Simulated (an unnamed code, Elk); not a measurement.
# Response of CaSe to small distortions

```yaml
crystal:
  lattice:
    - [0.00000, 2.95600, 2.95600]
    - [2.95600, 0.00000, 2.95600]
    - [2.95600, 2.95600, 0.00000]
  atoms:
    - { symbol: Ca, position: [0.00000, 0.00000, 0.00000] }
    - { symbol: Se, position: [0.50000, 0.50000, 0.50000] }
```

Atoms are numbered in the order listed.

The cell is COD entry 1010880, as deposited and not checked against the literature; nothing was relaxed. It is an old determination, and later ones may differ.

All numbers below come from DFT, PBE, all-electron APW+lo, Dirac cores, scalar-relativistic bands in Elk 11.2.3 with local patches.

The runs use a Γ-centred 8×8×8 k mesh, Fermi–Dirac smearing of 0.0272 eV, R·Kmax = 8 on the mean sphere radius, lmax = 10, no spin polarisation; local orbitals for empty d or f shells were added to the species files; the unnamed code's LAPW agrees with Elk's plain run of this crystal within 0.15 eV in the gap (where the two part, Elk's levels and gaps are left out).

Semilocal functionals give too small gaps.

x, y and z are the Cartesian axes of the cell as listed; fractional coordinates follow a strain, and an engineering shear is twice the off-diagonal strain component.

Vzz stands for the principal value of largest size of the field-gradient tensor, whatever its axis.

With equal xy, yz and zx engineering shear strains of -2 %: Vzz in 10²¹ V/m²: Ca1 0 → 0.21 (η = 0.00), Se2 0 → -1.13 (η = 0.00); gap on the k mesh 2.03 → 1.91 eV.

Wall-clock times with 2 atoms in the input: unnamed code, 12 s, on one thread of Arm Neoverse processors. The times give a sense of scale. The hosts were shared, so the times are rough. The unnamed code was a development build.
